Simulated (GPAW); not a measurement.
Crystal: Ti2O.

```xyz
3
Lattice="2.9194 0.0000 0.0000 -1.4597 2.5283 0.0000 0.0000 0.0000 4.7130" Properties=species:S:1:pos:R:3 pbc="T T T"
Ti    0.0000    1.6855    3.3993
Ti    1.4597    0.8428    1.3137
O     0.0000    0.0000    0.0000
```

```yaml
Program: GPAW 26.7.0
Task: single point
Functional: PBE
Potentials_or_basis: GPAW PAW data sets (gpaw-data 1.2.1)
Cutoff: 800 eV
Basis: pw
k_mesh: 10 × 10 × 6
Occupations: fermi-dirac, width 0.05 eV
Spin: no spin polarisation
```

On this cell: pressure 12.5 GPa; largest force 1.058 eV/Å; band gap on the k mesh none (metal or under the smearing width).

The same run follows on a disturbed copy (atoms moved at random, drawn with an rms of 0.05 Å):

```
CELL_PARAMETERS angstrom
2.91940 0.00000 0.00000
-1.45970 2.52827 0.00000
0.00000 0.00000 4.71300
ATOMIC_POSITIONS crystal
Ti 0.34209 0.66171 0.72915
Ti 0.67207 0.34325 0.28370
O 0.01266 0.01127 0.00122
```

What does the disturbed cell give?

The energy (extrapolated to zero smearing) moves by -1.1 meV/atom; pressure 12.7 GPa; largest force 1.066 eV/Å; band gap on the k mesh none (metal or under the smearing width).

Forces on the atoms (eV/Å):
```
Ti  -0.081  0.219  0.718
Ti   0.111 -0.005 -1.060
O   -0.030 -0.214  0.342
```

Stress tensor (GPa, compression positive):
```
11.02 -0.30  0.11
-0.30 10.65 -0.35
 0.11 -0.35 16.31
```

Caveats: semilocal functionals often make such compounds metallic where correlation or magnetic order opens a gap, which also shifts bond lengths; forces of over 1 eV/Å show positions far from the minimum, so gaps and moduli don't describe the material at rest (some runs).

Of two timed runs behind this (PBE single point; inputs of 3 atoms), the shorter needed 42 s of wall time and the longer 4.4 min, on one thread of Arm Neoverse V1 or Intel Xeon Platinum 8488C (Sapphire Rapids). The hosts were shared with other jobs.
